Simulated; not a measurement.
# Cu interstitial in BN

All numbers below come from DFT PBE+D3(BJ), scalar-relativistic, plane waves, PAW. (420 eV cutoff, 2×2×2 k-mesh, shifted by half a step, Gaussian smearing of 0.01 eV, collinear spin)

Host crystal, relaxed:

```
CELL_PARAMETERS angstrom
1.25306 0.72345 3.29488
-1.25306 0.72345 3.29488
0.00000 -1.44691 3.29488
ATOMIC_POSITIONS crystal
B 0.99970 0.99970 0.99970
N 0.33274 0.33274 0.33274
```

Supercell of 48 atoms, rows in host cell vectors: -3 2 2; -3 3 -1; -3 -1 3. Atoms relax at the host's cell, keeping the symmetry that the supercell leaves at the site. The cell is small, so energies carry finite-size errors of tenths of an eV. The host's Kohn–Sham gap is 4.16 eV. Atoms are taken from and returned to the elements' standard states. Charged cells are corrected for image charges with the computed static dielectric tensor (mean 5.4) and aligned with the host's potential at far atoms (alignment terms reach 0.52 eV). No band-filling term is added, and the Fermi level counts from the host's valence band top.

Starting moments were lost in some runs.

Defect: Cu interstitial set at (0.188, 0.500, 0.812) of the host cell. Before relaxation its nearest neighbours are 1 N at 1.83 Å, 1 N at 1.85 Å, 2 B at 1.86 Å.

| charge | E_f at the valence band top (eV) | over the neutral state (eV) | moment (μB) | largest move (Å) | atoms near the site |
| --- | --- | --- | --- | --- | --- |
| +1 | 1.29 | -3.35 | 0.00 | 0.48 | 1 N at 1.94 Å, 1 N at 2.04 Å, 1 B at 2.21 Å, 1 B at 2.23 Å, 1 B at 2.24 Å, 1 N at 2.43 Å, 1 N at 2.44 Å, 2 B at 2.52 Å |
| 0 | 4.64 | 0.00 | 1.00 | 0.41 | 1 B at 2.04 Å, 1 N at 2.04 Å, 1 B at 2.20 Å, 1 B at 2.21 Å, 2 N at 2.37 Å, 2 B at 2.63 Å |

Among the charges computed the stable one is +1 at the valence band top, changing to 0 at 3.35 eV. Other sites of the defect weren't tried.

Wall time of the runs, where recorded: PBE+D3(BJ) single point (48 atoms), 15 s; PBE+D3(BJ) relaxation (2 runs, 49 atoms), 8.1 to 13 min each. They ran on 4 threads of Arm Neoverse V1. Launch command: `dft run input.yaml --threads 4 --pin off --max-ram 6144MiB --backend cpu --events-out ev --progress --plain --runs-dir out`. Each time covers all that its run computed. The machines were shared, so the times are rough. The program was a development build.
